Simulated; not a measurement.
# Property card for TiTeAs

The calculation used DFT r2SCAN, scalar-relativistic, plane waves, PAW.

Cutoff 500 eV; k points 12×12×12 on the computed 6-atom cell (Γ-centred); Gaussian smearing, width 0.10 eV; no spin polarisation.

The structure is relaxed at this level of theory with its symmetry kept.

```cif
data_structure
_symmetry_space_group_name_H-M 'P 1'
_symmetry_Int_Tables_number 1
_cell_length_a 7.1762
_cell_length_b 7.1762
_cell_length_c 7.1762
_cell_angle_alpha 150.989
_cell_angle_beta 136.893
_cell_angle_gamma 52.800
_cell_volume 121.84
loop_
_atom_site_label
_atom_site_type_symbol
_atom_site_fract_x
_atom_site_fract_y
_atom_site_fract_z
_atom_site_occupancy
Ti1 Ti 0.11780 0.61780 0.50000 1
Ti2 Ti 0.88220 0.38220 0.50000 1
Te1 Te 0.28957 0.28957 0.00000 1
Te2 Te 0.71043 0.71043 0.00000 1
As1 As 0.25202 0.00000 0.25202 1
As2 As 0.74798 0.00000 0.74798 1
```

Q: Formation energy from the elements' standard states (uncorrected)?

A: -0.760 eV/atom.

Q: Density of states at the Fermi level?

A: 0.65 states/eV per cell.

Q: Löwdin character within 0.5 eV of the Fermi level?

A: Ti 3d 51 %, Te 5p 22 %, As 4p 20 %.

Q: Bader charges (e)?

A: Ti (2 in the cell) 1.43, Te (2 in the cell) -0.65, As (2 in the cell) -0.78.

Spin-orbit coupling is left out, which matters for the bands of heavy elements.

Cost: 1 run of about 7.4 core-minutes, on Intel Xeon 6975P-C (Granite Rapids) (shared hosts).